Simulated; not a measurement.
HCOOH on a (100) slab of GaN (P6_3mc (No. 186)), 6 planes, outer planes GaN (top) and GaN (bottom), its top face closed with Cl (H on the anions), its bottom face closed with H, 1 a cell of 33.3 Å², relaxed and still whole (its atoms last):

```yaml
crystal:
  lattice:
    - [6.39313, 0.00000, 0.00000]
    - [0.00000, 5.20857, 0.00000]
    - [0.00000, 0.00000, 30.00429]
  atoms:
    - { symbol: Ga, position: [0.50000, 0.00081, 0.31541] }
    - { symbol: Ga, position: [0.00000, 0.00081, 0.31541] }
    - { symbol: N, position: [0.50000, 0.62419, 0.31541] }
    - { symbol: N, position: [0.00000, 0.62419, 0.31541] }
    - { symbol: Ga, position: [0.75000, 0.50081, 0.34617] }
    - { symbol: Ga, position: [0.25000, 0.50081, 0.34617] }
    - { symbol: N, position: [0.75000, 0.12419, 0.34617] }
    - { symbol: N, position: [0.25000, 0.12419, 0.34617] }
    - { symbol: Ga, position: [0.75000, 0.00081, 0.40768] }
    - { symbol: Ga, position: [0.25000, 0.00081, 0.40768] }
    - { symbol: N, position: [0.75000, 0.62419, 0.40768] }
    - { symbol: N, position: [0.25000, 0.62419, 0.40768] }
    - { symbol: Ga, position: [0.99997, 0.49933, 0.43869] }
    - { symbol: Ga, position: [0.49998, 0.49930, 0.43868] }
    - { symbol: N, position: [0.99998, 0.12310, 0.43900] }
    - { symbol: N, position: [0.50004, 0.12302, 0.43908] }
    - { symbol: Ga, position: [0.00019, 0.99772, 0.50025] }
    - { symbol: Ga, position: [0.49978, 0.99768, 0.50038] }
    - { symbol: N, position: [0.99971, 0.62380, 0.50000] }
    - { symbol: N, position: [0.50001, 0.62376, 0.49998] }
    - { symbol: Ga, position: [0.24993, 0.50572, 0.53185] }
    - { symbol: Ga, position: [0.74984, 0.50452, 0.53159] }
    - { symbol: N, position: [0.24980, 0.13081, 0.52953] }
    - { symbol: N, position: [0.75024, 0.12963, 0.52960] }
    - { symbol: H, position: [0.49999, 0.09702, 0.26549] }
    - { symbol: H, position: [0.00001, 0.09695, 0.26548] }
    - { symbol: H, position: [0.49999, 0.55718, 0.28332] }
    - { symbol: H, position: [0.00001, 0.55720, 0.28332] }
    - { symbol: Cl, position: [0.24942, 0.64708, 0.59982] }
    - { symbol: Cl, position: [0.74547, 0.64096, 0.60026] }
    - { symbol: H, position: [0.24806, 0.06052, 0.56171] }
    - { symbol: H, position: [0.75175, 0.06089, 0.56186] }
    - { symbol: O, position: [0.97644, 0.15770, 0.64673] }
    - { symbol: C, position: [0.10231, 0.16461, 0.68315] }
    - { symbol: O, position: [0.15528, 0.35879, 0.70202] }
    - { symbol: H, position: [0.93634, 0.33645, 0.64010] }
    - { symbol: H, position: [0.14825, 0.96729, 0.69266] }
```

All numbers below come from DFT PBE+D3(BJ), scalar-relativistic, plane waves, PAW. Cutoff 420 eV; k points 3×3×1 on the computed 37-atom cell (Γ-centred); Gaussian smearing, width 0.05 eV; no spin polarisation. The cell repeats along c with a dipole correction in the vacuum.

It binds with 0.32 eV a molecule against the clean slab and the free molecule (no zero-point or thermal terms); its shortest contact is H–Cl 2.33 Å. Take first-order desorption with no barrier to adsorption, no reaction on the face and an assumed prefactor of 10^13 s⁻¹.

Q: How long does a molecule stay at 573 K?

A: τ = ν⁻¹·exp(E/k_BT) with k_BT = 0.0494 eV: E/k_BT = 6.5, so τ ≈ 7×10^-11 s. At about one hit a site a second (10⁻⁶ mbar) the coverage is near τ × 1 s⁻¹, so a layer needs more than atmospheric pressure.

Q: Where does its peak lie in a desorption experiment heated at 1 K/s?

A: The peak obeys E/(k_B·T_p²) = (ν/β)·exp(−E/k_BT_p). Solving gives T_p ≈ 119 K (E/k_BT_p = 31.3). An error of 0.1 eV in E moves it by about 37 K, and larger molecules have larger prefactors, which lowers it.

Q: Is this physisorption or chemisorption?

A: The tightest contact, H–Cl 2.33 Å, is 1.75 times the sum of covalent radii, and deformation and lateral interaction add up to -0.06 eV; under 0.01 e cross the plane between them. This is physisorption.

Wall-clock times, where recorded: PBE+D3(BJ) cell relaxation (4 atoms), 4.7 s on 8 threads; PBE+D3(BJ) single point (3 runs, 5 to 37 atoms), 2.4 to 35 s each on 4 threads; PBE+D3(BJ) relaxation (4 runs, 5 to 37 atoms), 28 s to 17 min each on 4 threads. They ran on various AMD EPYC, Arm Neoverse and Intel Xeon processors. Launch command of the longest: `dft run input.yaml --threads 4 --pin off --max-ram 10240MiB --backend cpu --events-out ev --progress --plain --runs-dir out`. This isn't a like-for-like benchmark. The hosts were shared with other jobs. The program was a development build.
